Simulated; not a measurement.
**Perturbing LiBeH3**

Base: a COD entry (perhaps calculated rather than measured), its atoms then relaxed with PBE in this cell.

```xyz
20
Lattice="4.5361 0.0000 0.0000 0.0000 6.2993 0.0000 0.0000 0.0000 4.4104" Properties=species:S:1:pos:R:3 pbc="T T T"
Li    2.0344    4.7245    2.1596
Li    0.2336    1.5748    4.3648
Li    4.3025    4.7245    0.0456
Li    2.5017    1.5748    2.2508
Be    0.0000    0.0000    2.2052
Be    2.2681    0.0000    0.0000
Be    2.2681    3.1496    0.0000
Be    0.0000    3.1496    2.2052
H     3.2061    6.0674    1.2854
H     3.5981    0.2319    3.4906
H     0.9380    3.3816    0.9198
H     1.3300    2.9177    3.1250
H     1.3300    0.2319    3.1250
H     0.9380    6.0674    0.9198
H     3.5981    2.9177    3.4906
H     3.2061    3.3816    1.2854
H     4.4626    1.5748    1.8870
H     2.3416    4.7245    4.0922
H     2.1945    1.5748    0.3182
H     0.0735    4.7245    2.5234
```

Sites (sets of like atoms) are named by element and the number of their first atom in this list.

Level of theory: DFT, PBE, plane waves and PAW, scalar-relativistic, 420 eV cutoff, Γ-centred 6×5×6 k-points, Fermi–Dirac smearing 0.02 eV.

Gradients in 10²¹ V/m²:

| site | atoms | V_zz base | η base | V_zz variant | η variant |
| --- | --- | --- | --- | --- | --- |
| Li1 | 1 | 0.031 | 0.89 | 0.033 | 0.73 |
| Li2 | 2 | 0.031 | 0.89 | 0.038 | 0.73 |
| Li3 | 3 | 0.031 | 0.89 | 0.031 | 1.00 |
| Li4 | 4 | 0.031 | 0.89 | 0.029 | 0.76 |
| Be5 | 5, 6 | 0.064 | 0.56 | 0.065 | 0.47 |
| Be7 | 7 | 0.064 | 0.56 | 0.069 | 0.62 |
| Be8 | 8 | 0.064 | 0.56 | 0.059 | 0.59 |
| H9 | 9, 10, 11, 14, 15, … | 0.71 | 0.10 | 0.71 | 0.10 |
| H12 | 12 | 0.71 | 0.10 | 0.78 | 0.01 |
| H13 | 13 | 0.71 | 0.10 | 0.71 | 0.10 |
| H17 | 17 | 0.75 | 0.18 | 0.75 | 0.18 |
| H18 | 18 | 0.75 | 0.18 | 0.75 | 0.18 |
| H19 | 19 | 0.75 | 0.18 | 0.75 | 0.18 |
| H20 | 20 | 0.75 | 0.18 | 0.75 | 0.18 |

Problem. Which change was made?
A. volume scaled by 0.97, ions relaxed
B. x compressed by 3 %, ions relaxed
C. volume scaled by 1.02, ions relaxed
D. atom 12 (H) moved by 0.10 Å along (0.000, 0.100, 0.000) Å

Solution. D. It leaves 20 symmetry-distinct sites where the base has 4, which no other option does. The largest change of V_zz is on H12, from 0.71 to 0.78. In per cent, |V_zz| changes by 0 to +9 on H (all sites that start above 0.5).

For the variant: The atoms aren't relaxed after the move (largest force 0.3 eV/Å).

Time and hardware: 5 timed runs behind this (inputs of 20 atoms) took 38 to 83 s of wall time each (median 42 s), on one thread of AMD EPYC 7R43 (Zen 3). Launch command: `dft run input.yaml --threads 1 --pin off --max-ram 3072MiB --backend cpu --events-out ev --progress --plain --runs-dir out`. The hosts were shared, so the times are rough. The program was a development build.
